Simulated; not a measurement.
All numbers below come from an electronic-structure code, DFT PBEsol, scalar-relativistic, plane waves, PAW. Cutoff 420 eV, Γ-centred k meshes of 512 to 1728 points, fixed occupations in insulators, in metals Fermi–Dirac smearing of 0.15 eV (Gaussian, 0.2 eV, where magnetic), no spin polarisation. Values of metals depend on mesh and smearing. Spin–orbit coupling is left out. Each crystal stands at its own equilibrium volume, in the symmetry named.

Order these crystals by the bulk modulus (Hill), lowest first.
A. Cu3Pd (Pm-3m, 4 atoms in the cell, 12.2 Å³/atom, Pd next to 12 Cu)
B. Sb (R-3m, 2 atoms in the cell, 29.7 Å³/atom, Sb next to 6 Sb)
C. BPO4 (I-4, 6 atoms in the cell, 10.7 Å³/atom, B next to 4 O)

Answers

B (43 GPa), C (57 GPa), A (177 GPa).

Cost: 3 runs of about 43 core-minutes in all, on Arm Neoverse V2 (shared hosts).